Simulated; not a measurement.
SnSe2: competing structures

The calculation used an electronic-structure code, DFT PBE, scalar-relativistic, plane waves, PAW. All cells share a 420 eV cutoff and Γ-centred k meshes spaced at most 0.3 Å⁻¹ (0.19 for metals, 2π included).

These are static lattice energies at zero pressure. Only the structures computed here compete, so a lower one can exist. For metals, differences of a few meV/atom aren't resolved. Weakly bound directions are ill-defined at this level, which has no dispersion term (SnSe2 P-3m1). No run is spin-polarised.

```csv
#,started from,space group,atoms,V (Å³/atom),ΔE (meV/atom),gap on mesh (eV)
1,database cell,P-3m1 (No. 164),3,30.2,0,0.70
2,sites of a reported ThCu2 cell,P6/mmm (No. 191),3,25.1,486,0.00
```

The lowest structure: Space group P-3m1 (No. 164), trigonal, a = 3.872 Å, c = 6.971 Å. Around Sn lie 6 Se at 2.75 Å; around Se lie 3 Sn at 2.75 Å. Its energy against the elements is -0.342 eV/atom. Energies over the elements count from the lowest elemental structures computed at the same level, with no empirical corrections.

```xyz
3
Lattice="3.8717 0.0000 0.0000 -1.9358 3.3530 0.0000 0.0000 0.0000 6.9711" Properties=species:S:1:pos:R:3 pbc="T T T"
Sn    0.0000    0.0000    0.0000
Se    1.9358    1.1177    5.3765
Se    0.0000    2.2353    1.5946
```

The second: Space group P6/mmm (No. 191), hexagonal, a = 4.823 Å, c = 3.733 Å. Sn has 12 Se at 3.35 Å and 2 Sn at 3.73 Å; Se has 3 Se at 2.78 Å.

Time and hardware: 7 of the runs behind this (inputs of 2 to 3 atoms) needed 6.6 to 93 s of wall time each (median 19 s), on 1 to 4 threads of various Arm Neoverse and Intel Xeon processors (where recorded). Some hosts were shared, so the times are rough. The program was a development build.
